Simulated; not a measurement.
## Pd: band structure with RPBE+D3(BJ)

Crystal: Pd.

```
Pd
1.0
    -1.57228    1.57228    1.57228
     1.57228   -1.57228    1.57228
     1.57228    1.57228   -1.57228
Pd
1
Cartesian
  0.0000 0.0000 0.0000
```

This isn't the form of Pd at room conditions, which is fcc.

```
Program             : unnamed code
Task                : band structure
Functional          : RPBE
Dispersion          : D3(BJ)
Potentials or basis : all-electron LAPW, relativistic spinors
Cutoff              : 273 eV (chosen from the basis error)
Basis error allowed : 0.001 eV/atom
k mesh              : 9 × 9 × 9
Occupations         : methfessel-paxton, width 0.1 eV
Spin                : spin-orbit coupling, no magnetisation
```

The pressure is -36.4 GPa. The band gap along the path is none (metal or under the smearing width).

Levels at the corners of the path, in eV from the Fermi level:
```tsv
point	band 25	band 26	band 27	band 28	band 29	band 30	band 31	band 32
Γ	-2.54	-2.54	-0.87	-0.87	-0.87	-0.87	19.08	19.08
H	0.08	0.08	0.42	0.42	8.59	8.59	9.34	9.34
N	-0.66	-0.66	0.56	0.56	1.51	1.51	7.57	7.57
Γ	-2.54	-2.54	-0.87	-0.87	-0.87	-0.87	19.08	19.08
P	-0.63	-0.63	-0.63	-0.63	8.59	8.59	9.04	9.04
H	0.08	0.08	0.42	0.42	8.59	8.59	9.34	9.34
```

It took 59 s on 1 thread of Intel(R) Xeon(R) Processor @ 2.70GHz (shared host), peak memory 0.45 GiB.

Caveat: the k mesh is thin for a metal, which can move the energy by tens of meV per atom; the pressure on the cell as given is tens of GPa; pairwise dispersion overbinds metals, which lowers pressure and volume.
